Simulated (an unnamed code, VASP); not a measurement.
## BAs: VASP beside the unnamed code

```
B As
1.0
     3.00638    0.11896   -0.01457
    -1.39120    2.56556    0.07455
    -0.82515   -1.24878    3.70229
B As
1 1
Direct
  0.99369 0.98958 0.00704
  0.65446 0.32630 0.97977
```

Alike in both runs: task single point; functional PBE; k mesh 14 × 14 × 10; occupations gaussian, width 0.01 eV; no spin polarisation.

|  | VASP | unnamed code |
| --- | --- | --- |
| version | VASP 6.6.1 | unnamed code |
| potentials or method | VASP PAW PBE potentials, release 64 (B, As) | scalar-relativistic, plane waves, PAW |
| plane-wave cutoff (eV) | 520 | 420 |
| valence electrons in the cell | 8 | 18 |

```tsv
	VASP	unnamed code	unnamed code less VASP
gap on the k mesh at the Fermi level (eV)	none	none	-
pressure (GPa)	60.7	58.6	-2.05
largest component of the traceless stress (GPa)	58.32	56.21	-2.104
rms of the force components (eV/Å)	2.033	1.973	-0.0599
```

Atom by atom the forces differ by 0.061 eV/Å (rms over components). A gap of «none» marks a metal or a gap that the smearing closes. The functional is the same, so the differences come from potentials, cutoffs and numerics. The two sets of potentials don't hold the same shells in valence.

Caveats: the cell as given lies far from equilibrium; so large a pressure means that the cell lies far from this level's equilibrium, or that cutoff or potentials fall short (VASP); forces of over 1 eV/Å show positions far from the minimum, so gaps and moduli don't describe the material at rest.
